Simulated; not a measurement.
# TiCo3 (Pm-3m): a series of runs, part 2 of 2

Earlier steps stand in the parts before.

### Step 4. Relaxation of cell and atoms, PBEsol, collinear spin, ferromagnetic start, target pressure 10 GPa, at which the enthalpy is minimised

input.yaml reads:

```yaml
crystal:
  lattice:
    - [3.571, 0.0, 0.0]
    - [0.0, 3.571, 0.0]
    - [0.0, 0.0, 3.571]
  atoms:
    - { symbol: Co, position: [0.5, 0.5, 0.0], spin: 2.0 }
    - { symbol: Co, position: [0.5, 0.0, 0.5], spin: 2.0 }
    - { symbol: Co, position: [0.0, 0.5, 0.5], spin: 2.0 }
    - { symbol: Ti, position: [0.0, 0.0, 0.0], spin: 1.0 }
kpoints:
  mp_grid: { grid: [8, 8, 8] }
scf:
  occupations: { method: fermi_dirac, width: 0.05 }
hamiltonian:
  xc: pbesol
  pseudopotentials: { kind: all_electron, lapw: { basis_error: 0.002 } }
magnetization:
  spin_polarized: true
output:
  forces: true
  stress: true
relax:
  f_tol: 0.02
  max_steps: 60
  cell: { p_target: 10 }
```

Potentials or basis: all-electron LAPW, scalar-relativistic.

The run is started by

```bash
dft run input.yaml --threads 4 --pin off --max-ram 12288MiB --backend cpu --events-out ev --progress --plain --runs-dir out
```

Log:

```text
Warning: RAYON_NUM_THREADS=4 ignored (pool sized by the plan → 4); use --threads N
The last accepted step is kept in <dir> (removed where the run ends without a failure and the disk answers)
LAPW: plane waves up to 8.817 Å⁻¹, error target 2.0e-3 eV per atom; small_component_spin mean_spin; Ti in spheres of 1.225 Å, 12 of its electrons in bands, Dirac shells []; Co in spheres of 1.225 Å, 17 of its electrons in bands, Dirac shells [] (how accurate: hamiltonian.pseudopotentials.lapw.basis_error, Limitations)
Engine: dft, aarch64-unknown-linux-gnu
Pseudopotentials: kind: all_electron
Pseudopotential: Co, LAPW, valence charge 17, lapw/all_electron/scalar/gaussian/Co, Koelling and Harmon's equation, gaussian nucleus
Pseudopotential: Ti, LAPW, valence charge 12, lapw/all_electron/scalar/gaussian/Ti, Koelling and Harmon's equation, gaussian nucleus
Functional definition: PBEsol
  exchange = pbesol_x
  correlation = pbesol_c
Crystal: 4 atoms, lattice volume = 45.538 Å³
Basis set: ecut = 296.19154619572436 eV, 515 PW (Γ), exchange–correlation at level 2
Bands: 42, of which v1, the nominal top of the filled ones, is band 32 counted from 1 (31 counted from 0)
Symmetry: 48 space group operations
Space group: Pm-3m (ITA 221), of the structure as read, at distance tolerance 3.6e-5 Å
Magnetic group: BNS 221.92 (UNI 1594), of the structure as read, at distance tolerance 3.6e-5 Å
k-points: 35 of 512
Non-local potential: Co, projectors of the file, none
Non-local potential: Ti, projectors of the file, none
Initial density: superposition of atomic densities (chi_scale 0.1, normalization cell)
Starting moments: Σ|m| = 7 μB on 4 of 4 sites
Initial wavefunctions: plane waves of lowest kinetic energy (no species holds an atomic orbital)
Functional: x = pbesol(κ = 0.804, μ = 0.12345679012345678), c = pbesol(β = 0.046)
iter 1 solved again at ethr=9.91e-4 eV; its pass at ethr=1.00e-1 eV (dr2=6.24e-1 eV) is discarded
SCF iter   1: F=—  HF=-136859.942595 eV  |F-HF|=—  |Δ(HF+E_count)|=         —  Δρ=5.11e-2 (↑5.11e-2 ↓4.66e-2)  dr2=6.25e-1  dr2_m=8.94e-1  M=3.081 μB ∫|m|=3.808 μB  β_m=0.30  ethr=9.91e-4  ⟨swp⟩=2.0  Hψ=20932  notcnv=0
Mixer restart at iter 1: flushing history
preconditioner: auto → Kerker (q_TF=auto, 2.880 Å⁻¹)  [metal: Δε(μ)=0.020 eV  Ē_g=11.271 eV  σ=0.050 eV  W_gap=0.10  n_scr=18 (ndim 8)  ℏωp=33.5 eV  f_vac=0.000  D(μ)=5.32/eV (n_scr^D=80)]
spin=Collinear: Kerker preconditioning applied to the charge; magnetization (m = ρ↑ − ρ↓) channel mixes plain (no charge-response kernel on spin).
SCF iter   2: F=—  HF=-136860.778724 eV  |F-HF|=—  |Δ(HF+E_count)|=   8.36e-1  Δρ=3.74e-2 (↑3.74e-2 ↓3.47e-2)  dr2=2.30e-1  dr2_m=5.03e-1  M=2.902 μB ∫|m|=3.791 μB  β_m=0.65  ethr=9.91e-4  ⟨swp⟩=2.0  Hψ=8990  notcnv=0
SCF iter   3: F=—  HF=-136862.086154 eV  |F-HF|=—  |Δ(HF+E_count)|=         —  Δρ=7.16e-3 (↑7.16e-3 ↓5.12e-3)  dr2=8.36e-2  dr2_m=3.90e-3  M=2.526 μB ∫|m|=3.609 μB  β_m=0.65  ethr=3.65e-4  ⟨swp⟩=2.5  Hψ=9003  notcnv=0
Mixer restart at iter 3: flushing history
iter 4 solved again at ethr=1.14e-5 eV; its pass at ethr=1.33e-4 eV (dr2=7.19e-3 eV) is discarded
SCF iter   4: F=—  HF=-136862.045276 eV  |F-HF|=—  |Δ(HF+E_count)|=         —  Δρ=2.85e-3 (↑2.85e-3 ↓2.50e-3)  dr2=7.19e-3  dr2_m=1.28e-3  M=2.558 μB ∫|m|=3.700 μB  β_m=0.56  ethr=1.14e-5  ⟨swp⟩=2.0  Hψ=14923  notcnv=0
the basis was enlarged: its passes take 943.2 KiB over the memory plan, 4 of 4 planned eigensolver slots
SCF iter   5: F=—  HF=-136862.014423 eV  |F-HF|=—  |Δ(HF+E_count)|=   3.09e-2  Δρ=2.07e-3 (↑2.07e-3 ↓1.17e-3)  dr2=1.87e-3  dr2_m=5.57e-4  M=2.519 μB ∫|m|=3.638 μB  β_m=0.52  ethr=1.14e-5  ⟨swp⟩=3.0  Hψ=9507  notcnv=0
SCF iter   6: F=—  HF=-136862.011796 eV  |F-HF|=—  |Δ(HF+E_count)|=   2.63e-3  Δρ=1.50e-3 (↑1.50e-3 ↓1.35e-3)  dr2=5.93e-3  dr2_m=1.34e-4  M=2.527 μB ∫|m|=3.630 μB  β_m=0.55  ethr=2.98e-6  ⟨swp⟩=2.9  Hψ=8736  notcnv=0
[... 101 lines left out ...]
SCF iter   3: F=-136861.994483 eV  HF=-136861.994483 eV  |F-HF|=3.49e-9  |Δ(HF+E_count)|=   1.13e-8  Δρ=6.35e-7 (↑6.16e-7 ↓6.35e-7)  dr2=3.58e-10  dr2_m=6.08e-13  M=-0.000 μB ∫|m|=0.000 μB  ethr=5.58e-12  ⟨swp⟩=3.0  Hψ=8750  notcnv=0
the starting moments were not kept: the SCF closed with an absolute magnetisation of 8.7e-5 μB, where they sum to 7 μB in size (4 sites). That is at most 0.1 of that sum. Measured as dr2_m measures the in/out step, that magnetisation stands 6.2e-10 eV from none, at or under the dr2_threshold of 1.0e-7 eV: it is no larger than a step whose dr2_m would equal this threshold.
SCF 6 converged in 3 iterations: F = -136861.994483 eV  dr2 = 3.58e-10
relax step   6: F+E_penalty+E_count = -136861.99448343 eV  Δ(F+E_penalty+E_count) = -5.605e-4 eV  max|allowed force component| = 3.879e-30 eV/Å  Δτ_max = 0.0000 Å  P = +10.002 GPa  Ω = 42.197 Å³  (3 SCF iters, accepted)
iter 1 solved again at ethr=1.00e-12 eV; its pass at ethr=1.00e-1 eV (dr2=3.10e-11 eV) is discarded
SCF iter   1: F=—  HF=-136861.994481 eV  |F-HF|=—  |Δ(HF+E_count)|=         —  Δρ=2.87e-7 (↑2.53e-7 ↓2.87e-7)  dr2=3.10e-11  dr2_m=3.70e-12  M=-0.000 μB ∫|m|=0.000 μB  β_m=0.65  ethr=1.74e-12 (applied; sched 1.00e-12)  ⟨swp⟩=3.0  Hψ=14178  notcnv=0
SCF iter   2: F=—  HF=-136861.994481 eV  |F-HF|=—  |Δ(HF+E_count)|=   1.02e-8  Δρ=2.92e-7 (↑2.92e-7 ↓2.08e-7)  dr2=1.45e-10  dr2_m=4.20e-12  M=-0.000 μB ∫|m|=0.000 μB  β_m=0.56  ethr=2.06e-12 (applied; sched 1.00e-12)  ⟨swp⟩=3.0  Hψ=8536  notcnv=0
SCF iter   3: F=-136861.994481 eV  HF=-136861.994481 eV  |F-HF|=7.86e-10  |Δ(HF+E_count)|=   2.47e-9  Δρ=4.85e-7 (↑4.85e-7 ↓4.61e-7)  dr2=5.50e-10  dr2_m=7.31e-13  M=-0.000 μB ∫|m|=0.000 μB  ethr=1.99e-12 (applied; sched 1.00e-12)  ⟨swp⟩=2.0  Hψ=8339  notcnv=0
the starting moments were not kept: the SCF closed with an absolute magnetisation of 9.6e-5 μB, where they sum to 7 μB in size (4 sites). That is at most 0.1 of that sum. Measured as dr2_m measures the in/out step, that magnetisation stands 7.5e-10 eV from none, at or under the dr2_threshold of 1.0e-7 eV: it is no larger than a step whose dr2_m would equal this threshold.
SCF 7 converged in 3 iterations: F = -136861.994481 eV  dr2 = 5.50e-10
relax step   7: F+E_penalty+E_count = -136861.99448059 eV  Δ(F+E_penalty+E_count) = +2.838e-6 eV  max|allowed force component| = 2.991e-30 eV/Å  Δτ_max = 0.0000 Å  P = +10.002 GPa  Ω = 42.197 Å³  stress off target by 2.27e-3 GPa  SCF on the basis re-selected at this cell (its energy is not comparable with the rows above)  (3 SCF iters)
basis re-selected at this cell: Δ(F+E_penalty+E_count) = +2.838e-6 eV, ΔP = -0.000 GPa vs the last step (what re-selecting the basis moved, after the strain that the cell walked since its last selection, with what the two solves' SCF thresholds leave and, on support functions, any second-order correction that the steps lacked; it is no measure of the basis error at this ecutwfc). This SCF's stress stands 2.27e-3 GPa from its target on what of the cell is left free (relax.cell.stress_tol is 5.00e-2 GPa) and its largest allowed force component is 2.99e-30 eV/Å (relax.f_tol is 2.00e-2 eV/Å): within both
SCF converged after 3 iterations
Magnetization: -0.0001 μB (31.5000 up, 31.5000 down)
Absolute magnetization: 0.0001 μB (∫|ρ↑−ρ↓|)
Spin contamination: 0.0000 ħ² per cell (⟨S²⟩ above its minimum at these occupations)
Per-site moments (μB) at R_I (Å): [(-2.8090386134493883e-5, 1.1939531398167382), (-2.8090386134493883e-5, 1.1939531398167382), (-2.8090386134493883e-5, 1.1939531398167382), (8.25592332098779e-6, 1.1939531398167385)]
Free energy (F): -136861.994481 eV
Harris-Foulkes:  -136861.994481 eV  (|F-HF|=7.86e-10)
Internal energy: -136861.952263 eV  (E = F + TS)
E sigma→0 (E₀):  -136861.973372 eV
Entropy (-TS):   -0.042218 eV (-10.554 meV/atom)
Fermi energy:    20.320207 eV
--- Per-component energies (eV) ---
  E_band       = -703.508421
  E_kinetic    = 138768.344510
  E_xc         = -5897.916335
  E_electrostatic = -269732.380438  (all electrons and nuclei)
  E_smearing   = -0.042218  (= −TS)
  E_closure    = 0.000000  (closes the sum)
  E_atoms      = -136826.673092  (free atoms, spherical and without spin; not in F)
  Σ components = -136861.994481   (vs F -136861.994481, Δ=0.00e0)
  Basis errors (estimates in eV, not in F): energy 4.3e-4 per atom: plane waves 3.8e-4 (2.0e-4 summed), levels above the bands 1.9e-82, relativity 2.1e-8, radial functions 4.2e-5, core shells 5.5e-6; eigenvalues (radial functions only) 1.0e-6; not estimated: angular momenta, meshes, grids; target (lapw.basis_error) 2.0e-3; muffin-tin radii Ti 1.194 Å, Co 1.194 Å
--- Forces (eV/Å), atoms counted from 1 ---
  atom   1  Co    -0.00000000    -0.00000000    -0.00000000
  atom   2  Co    -0.00000000     0.00000000    -0.00000000
  atom   3  Co    -0.00000000     0.00000000    -0.00000000
  atom   4  Ti    -0.00000000     0.00000000     0.00000000
  max |Σ_I F_I| component: 9.47e-30 eV/Å
--- Stress (GPa, compression-positive) ---
       10.002271       0.000000       0.000000
        0.000000      10.002271       0.000000
        0.000000       0.000000      10.002271
  P = ⅓ Tr σ = 10.0023 GPa (100.023 kbar)
--- Relaxed structure (6 steps of the walk, 5 accepted, 1 SCFs on fresh bases) ---
  F+E_penalty+E_count = -136861.99448059 eV   max|allowed force component| = 2.991e-30 eV/Å   (the final SCF, on the basis selected at the relaxed cell)
  cell:  # Å, volume = 42.1970 Å³
    - [3.481453089334968, -4.834886631222122e-34, -6.520075332560953e-35]
    - [-1.62500339057673e-34, 3.481453089334968, -4.012354050806741e-36]
    - [1.915899059260219e-34, -4.012354050806741e-36, 3.481453089334968]
  atoms:
    - { symbol: Co, position: [0.49999999999999994, 0.49999999999999994, -4.915723599069792e-37] }
    - { symbol: Co, position: [0.49999999999999994, 1.8258401939394193e-36, 0.49999999999999994] }
    - { symbol: Co, position: [-3.300557273661104e-36, 0.49999999999999994, 0.49999999999999994] }
    - { symbol: Ti, position: [5.9690929417265044e-36, -1.2640432111902584e-36, 3.5112311421927616e-37] }
```

Wall time 84 s (4 threads of Arm Neoverse V2, shared host); peak memory 0.71 GiB.

What came out:

```
Free energy                                            : -136861.9945 eV
Relaxed volume                                         : 10.55 Å³/atom
Relaxed cell                                           : a = 3.481 Å, b = 3.481 Å, c = 3.481 Å, α = 90.00°, β = 90.00°, γ = 90.00°
Space group after relaxing (to 0.05 Å)                 : Pm-3m (No. 221)
Energy change on relaxing (the enthalpy is what falls) : +4.2 meV/atom
Ionic steps                                            : 6
Pressure after relaxing                                : 10.0 GPa
Net moment                                             : 0.00 μB per cell
Absolute moment                                        : 0.00 μB per cell
```

The path:
| step | energy change (eV) | largest force (eV/Å) | volume (Å³) |
| --- | --- | --- | --- |
| 1 | 0.0000 | 0.0000 | 45.54 |
| 2 | -0.0343 | 0.0000 | 43.65 |
| 3 | 0.0108 | 0.0000 | 42.30 |
| 4 | 0.0173 | 0.0000 | 42.19 |
| 5 | 0.0168 | 0.0000 | 42.20 |
| 6 | 0.0168 | 0.0000 | 42.20 |

Final structure:
```
CELL_PARAMETERS angstrom
3.48145 0.00000 0.00000
0.00000 3.48145 0.00000
0.00000 0.00000 3.48145
ATOMIC_POSITIONS crystal
Co 0.50000 0.50000 0.00000
Co 0.50000 0.00000 0.50000
Co 0.00000 0.50000 0.50000
Ti 0.00000 0.00000 0.00000
```

Caveat: the starting moments collapsed, and a magnetic state may lie lower; the starting moments weren't kept.
